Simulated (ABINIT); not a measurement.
Runs of ABINIT 10.8.3 (patched build) on Te2Pt. It takes space group P-3m1 (No. 164, trigonal). Conventional cell: a = 4.018 Å, b = 4.018 Å, c = 5.212 Å, α = 90.00°, β = 90.00°, γ = 120.00°. Te (site symmetry 3m) has 3 Pt at 2.66 Å as nearest neighbours. Around Pt (site symmetry -3m) lie 6 Te at 2.66 Å. 

| task | level | potentials or basis | spin | U | fixed moment (μB) | k mesh | cutoff (eV) | fine-grid cutoff | k mesh for the DOS | moment constraint | constraint weight | mesh quality | gap on the mesh (eV) | pressure (GPa) | moment (μB) | largest force (eV/Å) |
| --- | --- | --- | --- | --- | --- | --- | --- | --- | --- | --- | --- | --- | --- | --- | --- | --- |
| single point | PBE+U | JTH PAW PBE v2.0 | collinear, ferromagnetic start | Pt d U = 5 eV | 6.0 | 6 × 6 × 4 | 544 | 1088.46 eV | - | - | - | not flagged | - | 33.2 | 6.00 | 2.26 |
| projected density of states | PBE+U | JTH PAW PBE v2.0 | collinear, ferromagnetic start | Pt d U = 5 eV | - | 5 × 5 × 3 | 544 | 1088.46 eV | 7 × 7 × 4 | - | - | coarse | none | 8.4 | 0.00 | 0.88 |
| single point | PBE+U | JTH PAW PBE v2.0 | collinear, ferromagnetic start | Pt d U = 5 eV | - | 6 × 6 × 4 | 544 | 1088.46 eV | - | 1 | 0.05 | not flagged | none | 5.8 | 0.18 | 0.65 |
| single point | PBE+U | JTH PAW PBE v2.0 | collinear, ferromagnetic start | Pt d U = 4 eV | - | 6 × 6 × 4 | 544 | 1088.46 eV | - | - | - | not flagged | none | 8.4 | 0.00 | 1.14 |
| single point | LDA+U | JTH PAW LDA v2.0 | collinear, ferromagnetic start | Pt d U = 5 eV | - | 6 × 6 × 4 | 544 | 1088.46 eV | - | - | - | not flagged | none | 1.4 | 0.00 | (a) |
| single point | r2SCAN+U | JTH PAW PBE v2.0 | collinear, ferromagnetic start | Pt d U = 5 eV | - | 4 × 4 × 3 | 490 | 979.61 eV | - | - | - | coarse | none | 6.7 | 0.04 | 0.76 |
| single point | PBE+U | JTH PAW PBE v2.0 | collinear, ferromagnetic start | Pt d U = 5 eV, J = 0.5 eV | - | 6 × 6 × 4 | 544 | 1088.46 eV | - | - | - | not flagged | none | 8.3 | 0.00 | 1.14 |
| single point | PBE+U | JTH PAW PBE v2.0 | off | Pt d U = 5 eV | - | 6 × 6 × 4 | 544 | 1088.46 eV | - | - | - | not flagged | none | (b) | - | 1.13 |

Alike in all rows: cell as given; smearing gaussian 0.05 eV.

Task: Fill in the values left out.

Result: (a) 0.72; (b) 8.2.

Caveats: some runs use coarse meshes; the U is typed as a test and isn't derived for this compound; forces of over 1 eV/Å show positions far from the minimum, so gaps and moduli don't describe the material at rest (some runs); the moment is held away from its start (some runs); the pressure on the cell as given is tens of GPa (some runs); the total moment is fixed, so each spin has its own Fermi level (some runs); moments held by a penalty levels and stress carry it (some runs).

A k mesh can miss the band edges, and the runs leave out spin-orbit coupling on Pt, Te.

A gap of «none» marks a metal or a gap under the smearing width.

Time and hardware: 8 timed runs behind this (inputs of 3 atoms) needed 33 s to 3.7 min of wall time each (median 81 s), on one thread of Arm Neoverse V1 or Arm Neoverse V2. Among them: LDA+U single point, 58 s; PBE+U single point (5 runs), 33 s to 2.7 min each; r2SCAN+U single point, 2.7 min. Launch command: `abinit run.abi > log 2>&1`. Each time covers all that its run computed. The hosts were shared with other jobs.
